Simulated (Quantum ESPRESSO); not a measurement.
A run of Quantum ESPRESSO 7.5 is set up as follows.

File pw.in:

```
&CONTROL
  calculation = 'scf'
  prefix = 'pwscf'
  outdir = './tmp'
  pseudo_dir = './pseudo'
  tprnfor = .true.
  tstress = .true.
  disk_io = 'low'
/
&SYSTEM
  ibrav = 0
  nat = 2
  ntyp = 2
  ecutwfc = 84
  nbnd = 15
  input_dft = 'q2d'
  occupations = 'smearing'
  smearing = 'fd'
  degauss = 0.00367493
/
&ELECTRONS
  conv_thr = 4d-10
  electron_maxstep = 120
  mixing_beta = 0.5
/
ATOMIC_SPECIES
As    74.9216 As.upf
Al    26.9815 Al.upf
CELL_PARAMETERS angstrom
   0.0000000000    2.8304000000    2.8304000000
   2.8304000000    0.0000000000    2.8304000000
   2.8304000000    2.8304000000    0.0000000000
ATOMIC_POSITIONS angstrom
As     4.2456000000    4.2456000000    4.2456000000
Al     0.0000000000    0.0000000000    0.0000000000
K_POINTS automatic
8 8 8 0 0 0
```

File bands.in:

```
&CONTROL
  calculation = 'bands'
  prefix = 'pwscf'
  outdir = './tmp'
  pseudo_dir = './pseudo'
  disk_io = 'low'
  verbosity = 'high'
/
&SYSTEM
  ibrav = 0
  nat = 2
  ntyp = 2
  ecutwfc = 84
  nbnd = 15
  input_dft = 'q2d'
  occupations = 'smearing'
  smearing = 'fd'
  degauss = 0.00367493
/
&ELECTRONS
  conv_thr = 1d-08
  electron_maxstep = 120
  mixing_beta = 0.5
  diago_full_acc = .true.
/
ATOMIC_SPECIES
As    74.9216 As.upf
Al    26.9815 Al.upf
CELL_PARAMETERS angstrom
   0.0000000000    2.8304000000    2.8304000000
   2.8304000000    0.0000000000    2.8304000000
   2.8304000000    2.8304000000    0.0000000000
ATOMIC_POSITIONS angstrom
As     4.2456000000    4.2456000000    4.2456000000
Al     0.0000000000    0.0000000000    0.0000000000
K_POINTS crystal
60
 0.0000000000  0.0000000000  0.0000000000 1
 0.0625000000  0.0000000000  0.0625000000 1
 0.1250000000  0.0000000000  0.1250000000 1
 0.1875000000  0.0000000000  0.1875000000 1
 0.2500000000  0.0000000000  0.2500000000 1
 0.3125000000  0.0000000000  0.3125000000 1
 0.3750000000  0.0000000000  0.3750000000 1
 0.4375000000  0.0000000000  0.4375000000 1
 0.5000000000  0.0000000000  0.5000000000 1
 0.5000000000  0.0625000000  0.5625000000 1
 0.5000000000  0.1250000000  0.6250000000 1
 0.5000000000  0.1875000000  0.6875000000 1
 0.5000000000  0.2500000000  0.7500000000 1
 0.4375000000  0.3125000000  0.7500000000 1
 0.3750000000  0.3750000000  0.7500000000 1
 0.3375000000  0.3375000000  0.6750000000 1
 0.3000000000  0.3000000000  0.6000000000 1
 0.2625000000  0.2625000000  0.5250000000 1
 0.2250000000  0.2250000000  0.4500000000 1
 0.1875000000  0.1875000000  0.3750000000 1
 0.1500000000  0.1500000000  0.3000000000 1
 0.1125000000  0.1125000000  0.2250000000 1
 0.0750000000  0.0750000000  0.1500000000 1
 0.0375000000  0.0375000000  0.0750000000 1
 0.0000000000  0.0000000000  0.0000000000 1
 0.0625000000  0.0625000000  0.0625000000 1
 0.1250000000  0.1250000000  0.1250000000 1
 0.1875000000  0.1875000000  0.1875000000 1
 0.2500000000  0.2500000000  0.2500000000 1
 0.3125000000  0.3125000000  0.3125000000 1
 0.3750000000  0.3750000000  0.3750000000 1
 0.4375000000  0.4375000000  0.4375000000 1
 0.5000000000  0.5000000000  0.5000000000 1
 0.5250000000  0.4500000000  0.5250000000 1
 0.5500000000  0.4000000000  0.5500000000 1
 0.5750000000  0.3500000000  0.5750000000 1
 0.6000000000  0.3000000000  0.6000000000 1
 0.6250000000  0.2500000000  0.6250000000 1
 0.5833333333  0.2500000000  0.6666666667 1
 0.5416666667  0.2500000000  0.7083333333 1
 0.5000000000  0.2500000000  0.7500000000 1
 0.5000000000  0.2857142857  0.7142857143 1
 0.5000000000  0.3214285714  0.6785714286 1
 0.5000000000  0.3571428571  0.6428571429 1
 0.5000000000  0.3928571429  0.6071428571 1
 0.5000000000  0.4285714286  0.5714285714 1
 0.5000000000  0.4642857143  0.5357142857 1
 0.5000000000  0.5000000000  0.5000000000 1
 0.4821428571  0.4821428571  0.5357142857 1
 0.4642857143  0.4642857143  0.5714285714 1
 0.4464285714  0.4464285714  0.6071428571 1
 0.4285714286  0.4285714286  0.6428571429 1
 0.4107142857  0.4107142857  0.6785714286 1
 0.3928571429  0.3928571429  0.7142857143 1
 0.3750000000  0.3750000000  0.7500000000 1
 0.6250000000  0.2500000000  0.6250000000 1
 0.5937500000  0.1875000000  0.5937500000 1
 0.5625000000  0.1250000000  0.5625000000 1
 0.5312500000  0.0625000000  0.5312500000 1
 0.5000000000  0.0000000000  0.5000000000 1
```

Potentials or basis: PseudoDojo 0.4.1 SR PBE standard.

Command:

```bash
$ OMP_NUM_THREADS=1 pw.x -in pw.in > pw.out
$ OMP_NUM_THREADS=1 pw.x -in bands.in > bands.out
```

(1) What does it give for the band gap on the k mesh?

(2) Estimate the pressure.

(3) Predict the band gap along the path.

Answers

(1) 1.25 eV, indirect (least direct gap 1.83 eV).

(2) -1.0 GPa.

(3) 1.25 eV, indirect (least direct gap 1.83 eV).

Caveat: the potentials were made for another functional, which shifts forces and pressure.

The Q2D band structure behind this (2 atoms in its input) took 62 s (wall time) on one thread of Arm Neoverse V2. The host was shared with other jobs.
